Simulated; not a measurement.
The following input was run with an electronic-structure code.

```yaml
crystal:
  lattice:
    - [0.002688453, 3.254939199, 3.280722435]
    - [3.261385008, -0.000809775, 3.284220663]
    - [3.265952139, 3.263004558, -0.005376906]
  atoms:
    - { symbol: In, position: [-0.0196875675, 0.0157790744, -0.010475132] }
    - { symbol: Sb, position: [0.7696875675, 0.7342209256, 0.760475132] }
basis:
  ecutwfc: 420
kpoints:
  mp_grid: { grid: [10, 10, 10] }
hamiltonian:
  xc: pbesol
scf:
  occupations: { method: gaussian, width: 0.1 }
output:
  forces: true
  stress: true
  eigenvalues: true
```

Launched with
```bash
dft run input.yaml --threads 1 --pin off --max-ram 1331MiB --backend cpu --events-out ev --progress --plain --runs-dir out
```

Computed with an electronic-structure code, DFT PBEsol, scalar-relativistic, plane waves, PAW.

Abridged output:

```
Pseudopotentials: kind: paw
Pseudopotential: In, paw, valence charge 13, recommended cutoff 420 eV (normal)
Pseudopotential: Sb, paw, valence charge 15, recommended cutoff 420 eV (normal)
Functional definition: PBEsol
Crystal: 2 atoms, lattice volume = 69.863 Å³
Basis set: ecut = 420 eV, 1377 PW (Γ), exchange–correlation on 64×64×64 points (8 copies of the dense FFT grid, shifted against one another)
Bands: 18, of which v1, the nominal top of the filled ones, is band 14 counted from 1 (13 counted from 0)
Symmetry: 1 space group operations
Space group: P1 (ITA 1), of the structure as read, at distance tolerance 4.1e-5 Å
k-points: 504 of 1000 (time reversal used)
Initial density: superposition of atomic densities (neutral atoms: chi_scale 0, normalization atom), corrected by the library's trained network
Initial wavefunctions: pseudopotential atomic-orbital guess
Functional: x = pbesol(κ = 0.804, μ = 0.12345679), c = pbesol(β = 0.046)
SCF iter   1: F=—  HF=-11933.528265 eV  |F-HF|=—  |Δ(HF+E_count)|=         —  Δρ=3.44e-3  dr2=1.22e-2  ethr=1.77e-3  ⟨swp⟩=6.0  Hψ=47046  notcnv=0
SCF iter   2: F=—  HF=-11933.523728 eV  |F-HF|=—  |Δ(HF+E_count)|=   4.54e-3  Δρ=2.19e-3  dr2=5.81e-3  ethr=4.37e-5  ⟨swp⟩=1.9  Hψ=14671  notcnv=0
SCF iter   3: F=—  HF=-11933.522705 eV  |F-HF|=—  |Δ(HF+E_count)|=   1.02e-3  Δρ=1.05e-3  dr2=5.88e-4  ethr=2.07e-5  ⟨swp⟩=3.0  Hψ=16038  notcnv=0
SCF iter   4: F=—  HF=-11933.522735 eV  |F-HF|=—  |Δ(HF+E_count)|=   2.95e-5  Δρ=4.31e-4  dr2=2.55e-4  ethr=2.10e-6  ⟨swp⟩=2.0  Hψ=15824  notcnv=0
SCF iter   5: F=—  HF=-11933.522784 eV  |F-HF|=—  |Δ(HF+E_count)|=   4.94e-5  Δρ=2.73e-4  dr2=9.78e-5  ethr=9.11e-7  ⟨swp⟩=2.0  Hψ=10843  notcnv=0
SCF iter   6: F=—  HF=-11933.522814 eV  |F-HF|=—  |Δ(HF+E_count)|=   2.96e-5  Δρ=1.26e-4  dr2=1.29e-5  ethr=3.49e-7  ⟨swp⟩=2.0  Hψ=11091  notcnv=0
SCF iter   7: F=—  HF=-11933.522815 eV  |F-HF|=—  |Δ(HF+E_count)|=   1.35e-6  Δρ=2.84e-5  dr2=5.09e-7  ethr=4.62e-8  ⟨swp⟩=2.0  Hψ=13611  notcnv=0
SCF iter   8: F=-11933.522815 eV  HF=-11933.522815 eV  |F-HF|=7.61e-9  |Δ(HF+E_count)|=   5.15e-8  Δρ=2.50e-6  dr2=7.77e-9  ethr=3.57e-10  ⟨swp⟩=7.1  Hψ=47758  notcnv=0
SCF 1 converged in 8 iterations: F = -11933.522815 eV  dr2 = 7.77e-9
SCF converged after 8 iterations
Free energy (F): -11933.522815 eV
Harris-Foulkes:  -11933.522815 eV  (|F-HF|=7.61e-9)
Internal energy: -11933.522255 eV  (E = F + TS)
E sigma→0 (E₀):  -11933.522535 eV
Entropy (-TS):   -0.000561 eV (-0.280 meV/atom)
Fermi energy:    7.111419 eV
--- Per-component energies (eV) ---
  E_band       = -272.402579
  E_kinetic    = 450.908015
  E_local      = -3242.937243  (includes V_loc(G=0)·N_el)
  E_nonlocal   = 732.959710
  E_hartree    = 1390.697416
  E_xc         = -350.576743
  E_vxc        = -196.038257  (∫ρ·V_xc dr)
  E_paw        = -8584.607787  (= ΣΔE_a)
  E_vpaw       = -798.689837  (= ΣTr[D̂ρ^β])
  E_aug_tail   = 0.000024  (compensation charges beyond the density's cutoff)
  E_ewald      = -2330.533406
  E_core_change = 0.567760  (= ΣΔE_core)
  E_smearing   = -0.000561  (= −TS)
--- Forces (eV/Å), atoms counted from 1 ---
  atom   1  In    -0.13272941     1.21294828     0.04908941
  atom   2  Sb     0.13272950    -1.21295054    -0.04908921
--- Stress (GPa, compression-positive) ---
        0.510488       0.138863       3.179682
        0.138864      -0.166512      -0.321479
        3.179682      -0.321479       0.343202
  P = ⅓ Tr σ = 0.2291 GPa (2.291 kbar)
--- Band table (eV; the first three rows and the last of 504) ---
  k-point 0: bands = ["-21.6177", "-21.6141", "-21.5797", "-21.5707", "-21.5634", "-7.6684", "-7.6600", "-7.6074", "-7.5573", "-7.5527", "-3.6956", "6.4334", "6.4673", "6.9491", "7.2444", "9.6133", "9.8020", "10.2254"]
  k-point 1: bands = ["-21.6176", "-21.6141", "-21.5797", "-21.5707", "-21.5633", "-7.6668", "-7.6625", "-7.6074", "-7.5575", "-7.5525", "-3.6117", "5.4329", "6.3229", "6.9981", "7.6264", "9.7348", "10.0595", "10.4088"]
  k-point 2: bands = ["-21.6174", "-21.6141", "-21.5796", "-21.5705", "-21.5630", "-7.6721", "-7.6601", "-7.6070", "-7.5578", "-7.5517", "-3.3715", "4.0885", "6.0683", "6.7625", "7.6428", "10.0538", "10.7893", "10.9080"]
  k-point 503: bands = ["-21.6184", "-21.6133", "-21.5793", "-21.5696", "-21.5632", "-7.7059", "-7.6217", "-7.5944", "-7.5582", "-7.5532", "-2.3120", "1.0594", "5.6796", "6.2307", "7.5232", "10.3063", "11.2366", "12.9572"]
```

The run converged.

Cost: the PBEsol single point behind this (2 atoms in its input) took 37 s of wall time on one thread (processor not recorded). The program was a development build.
